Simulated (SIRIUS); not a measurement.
The system is RbH.

```xyz
2
Lattice="0.0000 3.0185 3.0185 3.0185 0.0000 3.0185 3.0185 3.0185 0.0000" Properties=species:S:1:pos:R:3 pbc="T T T"
Rb    0.0000    0.0000    0.0000
H     3.0185    3.0185    3.0185
```

Base run:

- Program: SIRIUS 7.12.0
- Functional: LDA
- Potentials or basis: all-electron FP-LAPW
- Cutoff: 168 eV
- Basis: apw+lo standard
- k mesh: 8 × 8 × 8
- Occupations: fermi-dirac, width 0.05 eV
- Spin: no spin polarisation

Its results: band gap on the k mesh 2.53 eV, direct.

Problem. The run is repeated on the same cell with these changes: functional from LDA to PBEsol. What comes out?

Solution. Band gap on the k mesh 2.74 eV, direct.

Wall time of the runs with 2 atoms in the input: LDA band structure, 63 s; PBEsol band structure, 66 s. They ran on one thread of Arm Neoverse V1. This isn't a like-for-like benchmark. The hosts were shared, so the times are rough.
